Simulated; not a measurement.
A plane-wave DFT run (scalar-relativistic PAW potentials unless the input names others): input and command.

```yaml
crystal:
  lattice:
    - [3.8758283823, 0.0, 0.0]
    - [-1.9379141912, 3.3565658398, 0.0]
    - [0.0, 0.0, 26.0761021784]
  atoms:
    - { symbol: F, position: [0.0, 0.0, 0.2876196737] }
    - { symbol: Cd, position: [0.6666666667, 0.3333333333, 0.3179597203] }
    - { symbol: F, position: [0.3333333333, 0.6666666667, 0.3482997669] }
    - { symbol: F, position: [0.6666666667, 0.3333333333, 0.4089798602] }
    - { symbol: Cd, position: [0.3333333333, 0.6666666667, 0.4393199068] }
    - { symbol: F, position: [0.0, 0.0, 0.4696599534] }
    - { symbol: F, position: [0.3333333333, 0.6666666667, 0.5303400466] }
    - { symbol: Cd, position: [0.0, 0.0, 0.5606800932] }
    - { symbol: F, position: [0.6666666667, 0.3333333333, 0.5910201398] }
    - { symbol: F, position: [0.0, 0.0, 0.6517002331] }
    - { symbol: Cd, position: [0.6666666667, 0.3333333333, 0.6820402797] }
    - { symbol: F, position: [0.3333333333, 0.6666666667, 0.7123803263] }
basis:
  ecutwfc: 420
kpoints:
  mp_grid: { grid: [9, 9, 1] }
hamiltonian:
  xc: pbe
scf:
  occupations: { method: fermi_dirac, width: 0.3 }
  n_extra_bands: 0
  max_iter: 50
output:
  forces: true
  eigenvalues: true
  stress: true
efield:
  axis: 3
  dipole_correction: true
  ramp_width: 0.04
```

```bash
dft run input.yaml --threads 4 --pin off --max-ram 8192MiB --backend cpu --events-out ev --progress --plain --runs-dir out
```

What will the program do with this input?

The program refuses it, because of too few bands (scf.n_extra_bands: not typed → 0). Also changed, but not at fault: scf.occupations: {"method": "gaussian", "width": 0.05} → {"method": "fermi_dirac", "width": 0.3}. With the sound run's settings it is accepted.

Abridged log:
```
Error: inconsistent input (scf.n_extra_bands, scf.occupations.method): n_bands = 68 leaves no empty band above the 68 bands per channel that the deck's 136 electrons occupy, and the occupations search for the Fermi level (a smearing at a finite width, or tetrahedra): a level found among occupied bands alone can fill a metal as an insulator; raise scf.n_extra_bands until at least 69 bands are solved (omitted, it auto-derives to 91) (see scf.n_extra_bands in the input reference)
```